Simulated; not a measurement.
input.yaml for PdPt

```yaml
crystal:
  lattice:
    - [1.3834012978, 0.7987071117, 4.5603668681]
    - [-1.3834012978, 0.7987071117, 4.5603668681]
    - [0.0, -1.5974142233, 4.5603668681]
  atoms:
    - { symbol: Pd, position: [0.0, 0.0, 0.0] }
    - { symbol: Pt, position: [0.5, 0.5, 0.5] }
basis:
  ecutwfc: 420
kpoints:
  mp_grid: { grid: [6, 6, 6] }
hamiltonian:
  xc: lda
scf:
  occupations: { method: gaussian, width: 0.1 }
output:
  forces: true
  stress: true
  eigenvalues: true
```

Command:

```bash
dft run input.yaml --threads 1 --pin off --max-ram 1331MiB --backend cpu --events-out ev --progress --plain --runs-dir out
```

Output, shortened (HF is the Harris–Foulkes energy, dr2 the density residual in eV):

```text
basis.fft_grid_basis auto: the FFT boxes are laid along the combinations [[1, 0, -1], [0, 1, -1], [0, 0, 1]] of the cell's own vectors, 2.767, 2.767 and 4.832 Å long. The dense box has 20×20×36 points. Along the cell's own vectors, as sized, it would have 36×36×36, 3.24 times as many. Of the 12 symmetry operations that the crystal satisfies within crystal.symmetry.tolerance (time reversal apart …
Pseudopotential: Pd, paw, valence charge 18, recommended cutoff 420 eV (normal)
Pseudopotential: Pt, paw, valence charge 18, recommended cutoff 420 eV (normal)
Crystal: 2 atoms, lattice volume = 30.233 Å³
Basis set: ecut = 420 eV, 591 PW (Γ), FFT grids on a1−a3, a2−a3, a3
Bands: 22, of which v1, the nominal top of the filled ones, is band 18 counted from 1 (17 counted from 0)
Symmetry: 12 space group operations
Space group: R-3m (ITA 166), of the structure as read, at distance tolerance 3.1e-5 Å
k-points: 32 of 216
PAW frozen core: Pd, regenerated for the run's functional, and the local potential with it (the file was generated under x = pbe(κ = 0.804, μ = 0.2195), c = pbe(β = 0.0667))
PAW frozen core: Pt, regenerated for the run's functional, and the local potential with it (the file was generated under x = pbe(κ = 0.804, μ = 0.2195), c = pbe(β = 0.0667))
Initial density: superposition of atomic densities, corrected by the library's trained network
SCF iter   1: HF=-19089.714516 eV  Δρ=1.86e-2  dr2=1.31e-1
SCF iter   2: HF=-19089.700998 eV  Δρ=7.82e-3  dr2=2.46e-2
SCF iter   3: HF=-19089.697213 eV  Δρ=1.83e-3  dr2=2.30e-3
SCF iter   4: HF=-19089.696854 eV  Δρ=5.07e-4  dr2=2.47e-4
SCF iter   5: HF=-19089.696809 eV  Δρ=1.37e-4  dr2=1.04e-5
SCF iter   6: HF=-19089.696802 eV  Δρ=4.21e-5  dr2=5.93e-7
SCF iter   7: F=-19089.696802 eV  HF=-19089.696802 eV  Δρ=6.72e-6  dr2=9.93e-9
SCF 1 converged in 7 iterations: F = -19089.696802 eV  dr2 = 9.93e-9
SCF converged after 7 iterations
Free energy (F): -19089.696802 eV
E sigma→0 (E₀):  -19089.686789 eV
Entropy (-TS):   -0.020027 eV (-10.014 meV/atom)
Fermi energy:    20.800749 eV
--- Forces (eV/Å), atoms counted from 1 ---
  atom   1  Pd     0.00000000    -0.00000000     0.00000000
  atom   2  Pt    -0.00000000     0.00000000     0.00000000
--- Stress (GPa, compression-positive) ---
      -11.304417       0.000000       0.000000
        0.000000     -11.304417      -0.000000
        0.000000      -0.000000     -12.882157
  P = ⅓ Tr σ = -11.8303 GPa (-118.303 kbar)
```

These settings were drawn at random to show what each does; none of the numbers is a converged property of the crystal.

Wall time of the runs with 2 atoms in the input: LDA single point, 2.6 s; PBE single point, 6.4 s. They ran on one thread (processor not recorded). Each time covers all that its run computed. The program was a development build.
